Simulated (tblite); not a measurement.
Settings test, tblite on LiCl

Simulated with tblite 0.8.0. This is a test of settings. The cell began as a database structure and was relaxed with r2SCAN in plane waves (unnamed code). All runs are without spin polarisation.

Space group P6_3mc (No. 186), hexagonal; a = 3.894 Å, c = 6.226 Å in the conventional setting, 20.44 Å³ an atom. Around Li lie 4 Cl at 2.37 Å; around Cl lie 4 Li at 2.37 Å.

The base run uses GFN2-xTB on a cluster of 72 atoms.

```python
import json
from ase import Atoms
from ase.build import make_supercell
from ase.units import Bohr, GPa, Hartree
from tblite.interface import Calculator

atoms = Atoms(['Li', 'Li', 'Cl', 'Cl'],
              cell=[[3.89374042, 0.0, 0.0], [-1.94687021, 3.37207812, 0.0], [0.0, 0.0, 6.22587739]],
              scaled_positions=[[0.666666667, 0.333333333, 0.878076153], [0.333333333, 0.666666667, 0.378076153], [0.666666667, 0.333333333, 0.496924847], [0.333333333, 0.666666667, 0.996924847]],
              pbc=True)
cluster = make_supercell(atoms, [[3, 0, 0], [0, 3, 0], [0, 0, 2]])
calc = Calculator('GFN2-xTB', cluster.numbers, cluster.positions / Bohr, lattice=cluster.cell[:] / Bohr, periodic=cluster.pbc)
calc.set('temperature', 0.02 / Hartree)
calc.set('max-iter', 150)
res = calc.singlepoint()
levels = res.get('orbital-energies') * Hartree
nv = round(res.get('orbital-occupations').sum() / 2)
cells = len(cluster) // len(atoms)
out = {'energy_per_cell': res.get('energy') * Hartree / cells, 'homo': levels[nv - 1], 'lumo': levels[nv],
       'stress': (-res.get('virial') * Hartree / cluster.get_volume() / GPa).tolist(), 'charges': res.get('charges')[:len(atoms)].tolist(), 'electrons': 2 * nv / cells}
json.dump(out, open('results.json', 'w'))
for key, value in out.items():
    print(key, value)
```

Command: `python run.py`. It took 7.5 s on 1 thread of Arm Neoverse V1, on a shared host, peak memory 0.12 GiB.

It converged with a gap of 4.43 eV and a pressure of -0.28 GPa (positive in compression). xTB was fitted to molecules, so gaps, charges and pressures of solids can be far off.

Each further run moved one setting: method (Hamiltonian); temperature (electronic temperature in eV); mixer-damping (damping of the charge mixer); max-iter (limit on cycles); cluster (size of the cluster in conventional cells). Changes are from the base run, which isn't itself converged in every setting; energies of another Hamiltonian, functional, basis or charge aren't compared, and those at a high electronic temperature are mostly its entropy term.

| setting | how it ended | gap change (eV) | energy change (meV/atom) | pressure change (GPa) | time (s) |
| --- | --- | --- | --- | --- | --- |
| method = IPEA1-xTB | converged | 3.25 | – | -4.97 | 3.9 |
| temperature = 0.001 | converged | 0.00 | 0.0 | 0.00 | 7.4 |
| mixer-damping = 0.7 | converged | 0.00 | 0.0 | 0.00 | 7.3 |
| max-iter = 5 (poor on purpose) | not converged | – | – | – | 7 |
| cluster = 1x1x1 (poor on purpose) | converged | -1.97 | 1065.9 | 8.42 | 1.1 |

temperature = 0.001 changes nothing that matters here. mixer-damping = 0.7 changes nothing that matters here. With max-iter = 5 the cycle ended unconverged.

The end of the log, shortened, for max-iter = 5:

```
------------------------------------------------------------
  cycle        total energy    energy error   density error
------------------------------------------------------------
      1     -177.1137697749  -1.7734633E+02   2.8375240E-01
      2     -177.8098946708  -6.9612490E-01   1.3775144E-01
      3     -178.1809732051  -3.7107853E-01   4.9337871E-02
      4     -178.0548909966   1.2608221E-01   9.2281759E-02
      5     -178.1901365920  -1.3524560E-01   2.3602571E-02
------------------------------------------------------------
 total:                                   6.322 sec
tblite.exceptions.TBLiteRuntimeError: SCF not converged in 5 cycles
```
